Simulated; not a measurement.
Al2O3 (R3m) by several functionals

All numbers come from an electronic-structure code. (Simulation; spin polarisation is off.)

A 5-atom cell of Al2O3 (R3m) from a materials database, relaxed with r2SCAN. Space group R3m (No. 160), trigonal; conventional cell a = 3.003 Å, c = 17.340 Å, 9.03 Å³ an atom. Al has 6 O at 1.96–1.98 Å; Al has 5 O at 1.73–1.96 Å; O has 3 Al at 1.73 Å; O has 4 Al at 1.93–1.98 Å; O has 4 Al at 1.96 Å.

```cif
data_structure
_symmetry_space_group_name_H-M 'P 1'
_symmetry_Int_Tables_number 1
_cell_length_a 6.0343
_cell_length_b 6.0343
_cell_length_c 6.0343
_cell_angle_alpha 28.813
_cell_angle_beta 28.813
_cell_angle_gamma 28.813
_cell_volume 45.13
loop_
_atom_site_label
_atom_site_type_symbol
_atom_site_fract_x
_atom_site_fract_y
_atom_site_fract_z
_atom_site_occupancy
Al1 Al 0.80695 0.80695 0.80695 1
Al2 Al 0.30669 0.30669 0.30669 1
O1 O 0.97194 0.97194 0.97194 1
O2 O 0.41787 0.41787 0.41787 1
O3 O 0.19355 0.19355 0.19355 1
```

Band edges at fixed r2SCAN geometry:

| level | k mesh | gap (eV) | kind | edges | least direct gap (eV) | rough cost |
| --- | --- | --- | --- | --- | --- | --- |
| PBE | 10×10×10 | 4.28 | direct | Γ | 4.28 | 6 core-seconds |
| r2SCAN | 10×10×10 | 5.07 | direct | Γ | 5.07 | 11 core-seconds |
| HSE06 | 6×6×6 | 6.04 | direct | Γ | 6.04 | 70 core-seconds |
| PBE0 | 6×6×6 | 6.78 | direct | Γ | 6.78 | 80 core-seconds |

PBE: smearing of 0.02 eV; the others have fixed occupations.
Wave cutoffs: 420 eV, 500 eV (r2SCAN).
Costs come from shared machines and give only the order; PBE's includes the band path. The runs had 4 threads of Intel(R) Xeon(R) 6975P-C (Granite Rapids), with other jobs on the host.

The HSE06 gap is direct at Γ: 6.04 eV.

r2SCAN covers 45 % of the step from PBE to HSE06, while HSE06 needs about 7 times r2SCAN's rough cost (on a coarser mesh). Among these functionals the gap stays direct.

r2SCAN (ground state on 8×8×8): The electronic dielectric tensor ε∞ is 3.10 along x and y, 2.98 along z. Born charges, averaged over directions: Al +2.86 to +2.96, O -1.97 to -1.88 e.

On the PBEsol cell (a = 3.016 Å, c = 17.324 Å), with PBEsol: All optical modes at Γ are real, from 225 to 838 cm⁻¹ without the longitudinal term; this says nothing of other wave vectors. With the long-range field the highest mode reaches 968 cm⁻¹. The clamped-ion dielectric constant comes out as 3.35 along x and y, 3.22 along z. With the ions relaxed, ε⁰ is 10.0 along x and y, 18.9 along z. Born charges, averaged over directions: Al +2.85 to +2.96, O -1.97 to -1.89 e.
